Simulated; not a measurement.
TiO2 with sulfur replacing O: Gradients around a point defect

Defect: sulfur replacing O, neutral cell, 48 atoms; a supercell of TiO2 (space group Pbca) built from a COD entry, with the ions relaxed around the defect (PBE).

```
CELL_PARAMETERS angstrom
0.00000 9.18500 5.44700
5.14500 0.00000 5.44700
5.14500 9.18500 0.00000
ATOMIC_POSITIONS crystal
Ti 0.44866 0.44653 0.66087
Ti 0.95246 0.95965 0.17950
Ti 0.90893 0.18747 0.45434
Ti 0.42658 0.70993 0.96525
Ti 0.18241 0.41712 0.44596
Ti 0.69704 0.92170 0.94150
Ti 0.45873 0.94916 0.40921
Ti 0.96028 0.44868 0.90895
Ti 0.06128 0.04319 0.81208
Ti 0.54654 0.54630 0.31305
Ti 0.58806 0.32147 0.04295
Ti 0.08664 0.82995 0.53393
Ti 0.31597 0.12610 0.04652
Ti 0.81680 0.58070 0.55863
Ti 0.01387 0.56592 0.10515
Ti 0.54884 0.03859 0.58241
S 0.33450 0.48912 0.94202
O 0.82146 0.04511 0.41301
O 0.70679 0.40047 0.55901
O 0.20656 0.90346 0.06670
O 0.40009 0.20876 0.33178
O 0.90128 0.70773 0.82784
O 0.56056 0.82631 0.20704
O 0.06285 0.32504 0.70554
O 0.17021 0.93920 0.59715
O 0.67371 0.43592 0.09685
O 0.79642 0.09597 0.93995
O 0.28579 0.59939 0.44583
O 0.06218 0.27964 0.18612
O 0.58764 0.78354 0.68183
O 0.92582 0.67565 0.30079
O 0.43860 0.15693 0.78726
O 0.02845 0.82443 0.98543
O 0.52438 0.32000 0.47771
O 0.16816 0.99613 0.32016
O 0.67459 0.49084 0.82688
O 0.49118 0.16454 0.03002
O 0.98754 0.66586 0.51844
O 0.33018 0.01518 0.65923
O 0.81937 0.52161 0.16105
O 0.47686 0.66936 0.50982
O 0.98053 0.17015 0.01034
O 0.35058 0.52457 0.17619
O 0.84161 0.01468 0.66940
O 0.01679 0.34215 0.46812
O 0.51780 0.86147 0.97353
O 0.17031 0.48108 0.83237
O 0.67412 0.97325 0.33226
```

Atom numbers follow the list; atoms alike are taken as one site, whose name carries the number of the first.

The defect sits at fractional position (0.3345, 0.4891, 0.9420).

The numbers come from a DFT calculation (PBE, plane waves and PAW, scalar-relativistic, 420 eV cutoff, Γ-centred 3×3×3 k-points, Fermi–Dirac smearing 0.01 eV).

Conventions: |V_zz| ≥ |V_yy| ≥ |V_xx|, η = (V_xx − V_yy)/V_zz, C_Q = eQV_zz/h.

Moments used: Q(33S) = -69.40 mb; Q(47Ti) = 302.0 mb; Q(17O) = -25.58 mb.

The last gradient column comes from a run on the pure host: its own cell of 24 atoms at the same lattice, PBE, 5×3×4 k-points, ions relaxed with PBE. Small differences can come from the two k-meshes. Its pressure is 5 GPa.

(1) What gradients do the nuclei at and around the defect feel?

## Answers

(1) The run is not spin-polarised.

```json
{"site": "S", "atoms alike": "1", "distance (Å)": "0.00", "V_zz (10²¹ V/m²)": "3.36", "η": "0.74", "C_Q (MHz)": "-5.65", "V_zz (η) in the pure host": "O -2.39 (0.84)"}
{"site": "Ti1", "atoms alike": "1", "distance (Å)": "2.30", "V_zz (10²¹ V/m²)": "-4.02", "η": "0.15", "C_Q (MHz)": "-29.4", "V_zz (η) in the pure host": "1.96 (0.85)"}
{"site": "Ti15", "atoms alike": "1", "distance (Å)": "2.32", "V_zz (10²¹ V/m²)": "-5.72", "η": "0.49", "C_Q (MHz)": "-41.8", "V_zz (η) in the pure host": "1.96 (0.85)"}
{"site": "Ti4", "atoms alike": "1", "distance (Å)": "2.37", "V_zz (10²¹ V/m²)": "-2.94", "η": "0.37", "C_Q (MHz)": "-21.5", "V_zz (η) in the pure host": "1.96 (0.85)"}
{"site": "Ti13", "atoms alike": "1", "distance (Å)": "2.59", "V_zz (10²¹ V/m²)": "6.00", "η": "0.56", "C_Q (MHz)": "43.8", "V_zz (η) in the pure host": "1.96 (0.85)"}
{"site": "O29", "atoms alike": "1", "distance (Å)": "2.64", "V_zz (10²¹ V/m²)": "-2.92", "η": "0.44", "C_Q (MHz)": "1.80", "V_zz (η) in the pure host": "-2.39 (0.84)"}
{"site": "O43", "atoms alike": "1", "distance (Å)": "2.70", "V_zz (10²¹ V/m²)": "2.71", "η": "0.99", "C_Q (MHz)": "-1.67", "V_zz (η) in the pure host": "1.99 (0.86)"}
{"site": "O37", "atoms alike": "1", "distance (Å)": "2.71", "V_zz (10²¹ V/m²)": "-2.59", "η": "0.88", "C_Q (MHz)": "1.60", "V_zz (η) in the pure host": "1.99 (0.86)"}
{"site": "O47", "atoms alike": "1", "distance (Å)": "2.75", "V_zz (10²¹ V/m²)": "-2.05", "η": "0.99", "C_Q (MHz)": "1.27", "V_zz (η) in the pure host": "1.99 (0.86)"}
{"site": "O24", "atoms alike": "1", "distance (Å)": "5.63", "V_zz (10²¹ V/m²)": "-2.55", "η": "0.84", "C_Q (MHz)": "1.58", "V_zz (η) in the pure host": "-2.39 (0.84)"}
{"site": "Ti12", "atoms alike": "1", "distance (Å)": "5.77", "V_zz (10²¹ V/m²)": "-3.11", "η": "0.78", "C_Q (MHz)": "-22.7", "V_zz (η) in the pure host": "1.96 (0.85)"}
```

The nearest sites are listed, then the nearest (where missing) and the farthest of each element: 11 of 48 sites, with |V_zz| up to 3.71 on the others.

Against the pure host, among the host's own atoms, the gradient tensor moves most on Ti15 at 2.32 Å, by 4.51 along its most changed direction (V_zz from 1.96 to -5.72, now along another axis); on Ti12, the farthest listed (5.77 Å), it moves by 1.43. On Ti1, Ti15, Ti4, O37, O47 and Ti12 the largest value lies along another axis than in the host, so the two V_zz can't be compared directly.

The impurity has 4 Ti at 2.30–2.59 Å; also 1 Ti at 3.31 Å. It stands 0.6 Å off the host's site.

The defect repeats with the cell of 48 atoms, so it feels its images. O24 and Ti12 lie about as near to a second image as to the first, so V_zz and η there (zeros too) aren't those beside a lone defect. The cell keeps the host's lattice, and with the defect in it the PBE pressure is 9 GPa. Where η is near 1 the sign of V_zz means little.

Of two timed runs behind this (inputs of 24 to 48 atoms), the shorter took 53 s of wall time and the longer 3.7 min, on 4 threads of AMD EPYC 9R45 (Zen 5) or Arm Neoverse V2. Launch command: `dft run input.yaml --threads 4 --pin off --max-ram 8192MiB --backend cpu --events-out ev --progress --plain --runs-dir out`. The machines were shared, so the times are rough. The program was a development build.
